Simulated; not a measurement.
Runs of the program on NiO2. The structure is trigonal, space group P-3m1 (No. 164). Conventional cell: a = 2.799 Å, b = 2.799 Å, c = 4.618 Å, α = 90.00°, β = 90.00°, γ = 120.00°. Ni (site symmetry -3m) is surrounded by 6 O at 1.88 Å. Around O (site symmetry 3m) lie 3 Ni at 1.88 Å. The cell comes from a database or a generator and needn't be the stable form of this composition.

```tsv
fixed moment (μB)	pressure (GPa)	moment (μB)	largest force (eV/Å)
1.2	9.7	1.20	0.26
2.0	(c)	2.00	0.51
1.5	11.8	1.50	(b)
0.5	5.2	0.50	0.05
1.0	8.3	1.00	(a)
```

Alike in all rows: task single point; level PBE; potentials or basis built-in PAW; spin collinear, ferromagnetic start; cell as given; k mesh 9 × 9 × 5; cutoff (eV) 420; smearing fermi-dirac 0.05 eV.

Fill in the values left out.

(a) 0.20; (b) 0.36; (c) 15.5.

Caveats: the total moment is fixed, so each spin has its own Fermi level; a cell with one magnetic atom can't hold antiferromagnetic order, which such compounds often take; the thresholds are loose for stress.

Cost: 5 timed runs behind this (PBE single point; inputs of 3 atoms) took 1.5 to 2.5 s of wall time each (median 2.2 s), on 2 threads of Intel Xeon 6975P-C (Granite Rapids). The hosts were shared, and the program was a development build.
